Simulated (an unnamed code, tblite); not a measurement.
## A script for ZnCdS2 (GFN1-xTB)

These are simulated results from tblite 0.8.0, not measurements. The cell began as a database structure and was relaxed with r2SCAN in plane waves (unnamed code). It may be hypothetical. All runs are without spin polarisation.

The symmetry is P-4m2 (No. 115, tetragonal); conventional cell a = 3.957 Å, c = 5.701 Å, 22.32 Å³ an atom. Around Zn lie 4 S at 2.35 Å; around Cd lie 4 S at 2.53 Å; around S lie 2 Zn at 2.35 Å and 2 Cd at 2.53 Å.

tblite solves periodic systems at the zone centre alone, so the script builds a cluster of 3×3×2 conventional cells (72 atoms), which folds in a coarse mesh of k points.

run.py reads:

```python
import json
from ase import Atoms
from ase.build import make_supercell
from ase.units import Bohr, GPa, Hartree
from tblite.interface import Calculator

atoms = Atoms(['Zn', 'Cd', 'S', 'S'],
              cell=[[3.957088, 0.0, 0.0], [0.0, 3.957088, 0.0], [0.0, 0.0, 5.700886]],
              scaled_positions=[[0.0, 0.0, 0.5], [0.5, 0.5, 0.0], [0.5, 0.0, 0.275963], [-0.0, 0.5, 0.724037]],
              pbc=True)
cluster = make_supercell(atoms, [[3, 0, 0], [0, 3, 0], [0, 0, 2]])
calc = Calculator('GFN1-xTB', cluster.numbers, cluster.positions / Bohr, lattice=cluster.cell[:] / Bohr, periodic=cluster.pbc)
calc.set('temperature', 0.02 / Hartree)
calc.set('max-iter', 150)
res = calc.singlepoint()
levels = res.get('orbital-energies') * Hartree
nv = round(res.get('orbital-occupations').sum() / 2)
cells = len(cluster) // len(atoms)
out = {'energy_per_cell': res.get('energy') * Hartree / cells, 'homo': levels[nv - 1], 'lumo': levels[nv],
       'stress': (-res.get('virial') * Hartree / cluster.get_volume() / GPa).tolist(), 'charges': res.get('charges')[:len(atoms)].tolist(), 'electrons': 2 * nv / cells}
json.dump(out, open('results.json', 'w'))
for key, value in out.items():
    print(key, value)
```

Command: `python run.py`.

Output:

```
------------------------------------------------------------
  cycle        total energy    energy error   density error
------------------------------------------------------------
      1     -157.9542739599  -1.5764339E+02   7.2142873E-01
      2     -151.6153413713   6.3389326E+00   5.5961607E-01
      3     -162.0356431376  -1.0420302E+01   3.6822743E-01
      4     -165.5169877547  -3.4813446E+00   5.7173097E-02
      5     -165.4761544166   4.0833338E-02   9.5590973E-02
      6     -165.5504035295  -7.4249113E-02   1.2813233E-02
      7     -165.5356448933   1.4758636E-02   2.0068116E-02
      8     -165.5512617418  -1.5616849E-02   6.4219166E-03
      9     -165.5521565891  -8.9484724E-04   3.4271034E-03
     10     -165.5522391645  -8.2575442E-05   2.4859075E-03
     11     -165.5523136492  -7.4484641E-05   6.4157389E-04
     12     -165.5523175951  -3.9459492E-06   4.2675793E-04
     13     -165.5523260353  -8.4401639E-06   4.2022583E-05
     14     -165.5523260326   2.6603004E-09   3.8989948E-05
     15     -165.5523260500  -1.7403011E-08   2.5732455E-05
     16     -165.5523260598  -9.8202406E-09   1.4084327E-05
------------------------------------------------------------

energy_per_cell -250.27268064699697
homo -11.49991025402913
lumo -11.499909707344159
stress [[5.811339604826188, -2.3275320238236794e-06, 1.6987323559923015e-06], [-2.3275320238671093e-06, 5.81133372527511, 1.935715938726001e-06], [1.6987323560275129e-06, 1.935715938635449e-06, 5.69689463667142]]
charges [0.3369255749388693, 0.10126527734945656, -0.21910671307983406, -0.21907848159729623]
electrons 16.0
```

The cycle table is in hartree for the whole cluster, and the lines after it are in eV (the energy for one cell). The printed stress is in GPa and positive in compression, and the pressure is its mean diagonal.

GFN1-xTB gives no gap at the points read. On the same cell, plane-wave PBE (unnamed code, 6×6×4 k points and the special points) gives a gap of 1.44 eV and r2SCAN a gap of 1.93 eV; on shared hosts these took about 9 and 22 core-seconds on the 4-atom cell. Semilocal gaps usually lie below measured ones. This method closes a gap that PBE finds, a failure in kind.

The same script was run on cells scaled at fixed shape and fractional coordinates:

```csv
volume (Å³/atom),energy (meV/atom),"pressure (GPa, positive in compression)",gap (eV)
19.64,182.3,17.27,0.00
20.98,67.4,10.60,0.00
22.32,0.0,5.77,0.00
23.66,-32.7,2.22,0.00
24.99,-39.5,-0.47,0.00
```

A Birch-Murnaghan fit puts the minimum at 24.74 Å³/atom, 10.9 % above the given cell, with a bulk modulus of 44.5 GPa at fixed shape.

xTB was fitted mostly to molecules, and a small cluster samples few k points, so gaps, pressures and kinks along a curve can be far from a solid's.

The runs are scalar-relativistic, without spin-orbit coupling.
